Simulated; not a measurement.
# AlGaAs₂: a line through a two-coordinate scan

How does the energy of AlGaAs₂ (R3m, No. 160; 4 atoms in the cell) vary with lattice constant a (and b), at lattice constant c = 18.29 Å?

Program: an electronic-structure code. Level of theory: DFT LDA, scalar-relativistic, plane waves, PAW. These are calculated values, not measurements.

1 further run of the same task is left out (set aside as unsound or not needed).

## (1) The starting structure

The structure is trigonal, space group R3m (No. 160). Conventional cell: a = 3.972 Å, b = 3.972 Å, c = 19.456 Å, α = 90.00°, β = 90.00°, γ = 120.00°. Around Al (site symmetry 3m) lie 4 As at 2.43 to 2.44 Å. Ga (site symmetry 3m) has 4 As at 2.43 Å as nearest neighbours. As (site symmetry 3m) is surrounded by 3 Ga at 2.43 Å and 1 Al at 2.44 Å. As (site symmetry 3m) is surrounded by 1 Ga at 2.43 Å and 3 Al at 2.43 Å.

As a file:

```
CELL_PARAMETERS angstrom
1.98596 1.14660 6.48546
-1.98596 1.14660 6.48546
0.00000 -2.29319 6.48546
ATOMIC_POSITIONS crystal
Al 0.99973 0.99973 0.99973
Ga 0.50018 0.50018 0.50018
As 0.12507 0.12507 0.12507
As 0.62502 0.62502 0.62502
```

It goes back to an entry of the Materials Project, which need not be the stable form.

This cell was relaxed beforehand with the same method: volume 22.15 Å³/atom, gap on the mesh 0.86 eV.

## (2) The scan

The energy is mapped over the lattice constants a and c of the conventional cell.

- lattice constant a (and b): 5 values from 3.694 to 4.250 Å
- lattice constant c: 5 values from 17.12 to 21.79 Å

Nothing else is relaxed (fractional coordinates fixed). Energies count from the relaxed crystal. Points are written as (first, second).

## (3) Grid point (3.694 Å, 18.29 Å)

Input file input.yaml:

```yaml
crystal:
  lattice:
    - [1.84695, 1.0663370797, 6.0963333333]
    - [-1.84695, 1.0663370797, 6.0963333333]
    - [0.0, -2.1326741594, 6.0963333333]
  atoms:
    - { symbol: Al, position: [0.9997302793, 0.9997302793, 0.9997302793] }
    - { symbol: Ga, position: [0.5001818167, 0.5001818167, 0.5001818167] }
    - { symbol: As, position: [0.125065626, 0.125065626, 0.125065626] }
    - { symbol: As, position: [0.625023278, 0.625023278, 0.625023278] }
basis:
  ecutwfc: 420
kpoints:
  mp_grid: { grid: [9, 9, 9] }
hamiltonian:
  xc: lda
scf:
  occupations: { method: gaussian, width: 0.05 }
output:
  forces: true
  stress: true
  eigenvalues: true
```

Launch:

```sh
$ dft run input.yaml --threads 1 --pin off --max-ram 2048MiB --backend cpu --events-out ev --progress --plain --runs-dir out
```

The session goes on with these runs: the other points of the line.

Q: Predict the outcome of this session. Wanted: for each run, lattice constant a; energy; slope; pressure; largest force on an atom.

**Answer**, as computed:

| lattice constant a (and b) (Å) | step | energy (meV/atom) | slope (meV/atom per Å) | pressure (GPa) | band gap on the k-mesh (eV) | largest force on an atom (eV/Å) |
| --- | --- | --- | --- | --- | --- | --- |
| 3.694 | 3 | 264 | −1550 | 24.4 | 0.86 | 0.26 |
| 3.833 | 4 | 109 | −715 | 13.5 | 1.00 | 0.49 |
| 3.972 | 5 | 55 | −101 | 5.9 | 0.76 | 0.95 |
| 4.111 | 6 | 73 | 339 | 0.7 | 0.29 | 1.25 |
| 4.250 | 7 | 143 | 646 | −2.8 | 0.16 | 1.44 |

Energies count from the relaxed crystal. Slopes come from the forces (and the stress, where the cell changes), not from differences of energies.

In words: The lowest point of the line is at 3.972 Å, 55 meV/atom from the zero. Energies and slopes round the minimum, fitted together, put the minimum at 3.9997 Å, with a curvature of about 3500 meV/atom per Å². The well is lopsided: two grid steps out, the energy rises by 209 meV/atom towards smaller values and 88 meV/atom towards larger ones. The highest point computed, at 3.694 Å, lies 209 meV/atom above the lowest. This is one cut through a surface in two coordinates; the map's lowest point lies off it. The gap on the mesh closes on part of the grid.

These are semilocal Kohn-Sham gaps, which aren't the measured quantity. Such gaps usually fall short of the measured ones.

Cost: 7 timed runs behind this (inputs of 4 atoms) took 8.1 s to 4.5 min of wall time each (median 9.1 s), on one thread of Intel Xeon 6975P-C (Granite Rapids). Of these: LDA single point (5 runs), 8.1 to 11 s each; LDA cell relaxation, 46 s. The times give a sense of scale, and aren't a controlled comparison. The hosts were shared, so the times are rough. The program was a development build.
